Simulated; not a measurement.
Two runs on AlAs

The cell is COD entry 1540257, as deposited and not checked against the literature; nothing was relaxed. The listed cell was then made from it by scaling, straining or moving an atom.

First run: DFT, PBE, all-electron PAW with datasets made for the crystal, scalar-relativistic.

Command: `dft run input.yaml --threads 1 --pin off --max-ram 2048MiB --backend cpu --events-out ev --progress --plain --runs-dir out` The run took 11 s on 1 thread of Arm Neoverse V2, on a shared host.

```yaml
crystal:
  lattice:
    - [-0.056608, 2.8304, 2.8304]
    - [2.8304, -0.056608, 2.8304]
    - [2.773792, 2.773792, 0.0]
  atoms:
    - { symbol: Al, position: [0.0, 0.0, 0.0] }
    - { symbol: As, position: [0.75, 0.75, 0.75] }
kpoints:
  mp_grid: { grid: [10, 10, 10] }
scf:
  occupations: { method: fermi_dirac, width: 0.05 }
hamiltonian:
  xc: pbe
  pseudopotentials: { kind: all_electron, datasets: crystal }
output:
  forces: true
  stress: true
  eigenvalues: true
  efg: { contact_densities: true }
```

Result: converged; pressure 2.73 GPa; largest force 0.335 eV/Å; gap on the k mesh 1.32 eV; 8 SCF iterations.

The input is then changed:

```diff
@@ -8,5 +8,5 @@
     - { symbol: As, position: [0.75, 0.75, 0.75] }
 kpoints:
-  mp_grid: { grid: [10, 10, 10] }
+  mp_grid: { grid: [7, 7, 7] }
 scf:
   occupations: { method: fermi_dirac, width: 0.05 }
@@ -19,3 +19,5 @@
   eigenvalues: true
   efg: { contact_densities: true }
+magnetization:
+  spin_polarized: true
```

Q: Predict the outcome of the changed run.

A: It converged; pressure 2.73 GPa; largest force 0.334 eV/Å; moment 0.00 μB; 8 SCF iterations.

The results part of its log:

```
SCF 1 converged in 8 iterations: F = -68132.393628 eV  dr2 = 2.61e-9
  Residual-converged pass: ⟨swp⟩=3.6  Hψ=2787  notcnv=0  max |occ|·‖R‖ = 5.3e-6 eV (tolerance 5.3e-6 eV)  dr2=2.24e-9  dr2_m=0.00e0  dr2_onsite=6.18e-9  max |Δocc| = 1.3e-12
  greatest PAW one-centre occupation: 1.000 electrons in one spin orbital (limit 2), on the Al atom at site 0 (counted from 0), in its partial waves of l = 1
SCF converged after 8 iterations
Magnetization: 0.0000 μB (13.0000 up, 13.0000 down)
Absolute magnetization: 0.0000 μB (∫|ρ↑−ρ↓|)
Spin contamination: 0.0000 ħ² per cell (⟨S²⟩ above its minimum at these occupations)
Per-site moments (μB) at R_I (Å): [(0.0, 0.9976832541434781), (0.0, 0.9976832541434781)]
Free energy (F): -68132.393628 eV
Harris-Foulkes:  -68132.393628 eV  (|F-HF|=4.12e-9)
Internal energy: -68132.393628 eV  (E = F + TS)
E sigma→0 (E₀):  -68132.393628 eV
Entropy (-TS):   -0.000000 eV (-0.000 meV/atom)
Past the cutoff: the bands carry plane waves up to 1.75 times it, of which those up to 1.5 times it add -0.000481 eV an atom, each by itself; the spheres take 0.000535 eV an atom off the energy for waves past 1.75 times it
By the cutoff:   a pressure is off by up to 0.009 GPa (1.2 times the spheres' own share and the shells' term, over an atom's volume, and 0.004 GPa: a bound that held against runs at twice the plane waves)
Past the cutoffs: a stress includes 0.0030 GPa for waves and charges beyond them, in addition to the slope of what the spheres take
In the spheres:  the bands' charges fall short by 1.1e-5 e at most (sound up to 1e-3)
Fermi energy:    8.133444 eV
--- Per-component energies (eV) ---
  The terms above E_closure are by the made datasets' own strengths, without shells solved beside the bands.
--- Forces (eV/Å), atoms counted from 1 ---
  atom   1  Al    -0.00000000     0.00000000     0.33386224
  atom   2  As    -0.00000000    -0.00000000    -0.33382794
  max |Σ_I F_I| component: 3.43e-5 eV/Å
--- Stress (GPa, compression-positive) ---
        2.743201       3.153057      -0.000000
        3.153057       2.743201      -0.000000
       -0.000000      -0.000000       2.698375
  P = ⅓ Tr σ = 2.7283 GPa (27.283 kbar)
--- PAW observables at the nuclei: V_zz in 10²¹ V/m², potentials from the cell's mean, atoms counted from 1 ---
  atom   1  Al V_zz =    -0.579193   η = 0.9667   by run symmetry: allowed
            electrostatic potential = -1227.481884 V   contact ρ = 10091.070543 e/Å³   contact ρ_s (e/Å³): all electrons +0.000000, valence +0.000000
  atom   2  As V_zz =    -2.053358   η = 0.9238   by run symmetry: allowed
            electrostatic potential = -4513.283495 V   contact ρ = 235557.468403 e/Å³   contact ρ_s (e/Å³): all electrons +0.000000, valence +0.000000
--- Band table (eV; the first three rows and the last of 128) ---
  k-point 0 ↑: bands = ["-95.5070", "-56.9732", "-56.9702", "-56.9670", "-27.0142", "-27.0135", "-27.0121", "-27.0023", "-27.0021", "-4.5077", "7.2948", "7.3535", "7.4437", "9.3721", "11.4007"]
  k-point 1 ↑: bands = ["-95.5070", "-56.9732", "-56.9702", "-56.9670", "-27.0140", "-27.0134", "-27.0121", "-27.0023", "-27.0020", "-4.3008", "5.7198", "7.0857", "7.1526", "10.0665", "11.7802"]
  k-point 2 ↑: bands = ["-95.5070", "-56.9732", "-56.9702", "-56.9671", "-27.0136", "-27.0132", "-27.0119", "-27.0023", "-27.0016", "-3.7426", "3.5244", "6.7229", "6.7489", "9.7443", "12.0914"]
  k-point 63 ↓: bands = ["-95.5070", "-56.9733", "-56.9704", "-56.9670", "-27.0142", "-27.0124", "-27.0104", "-27.0026", "-27.0015", "-2.5578", "2.0378", "4.4342", "5.5037", "9.3637", "10.4125"]
```
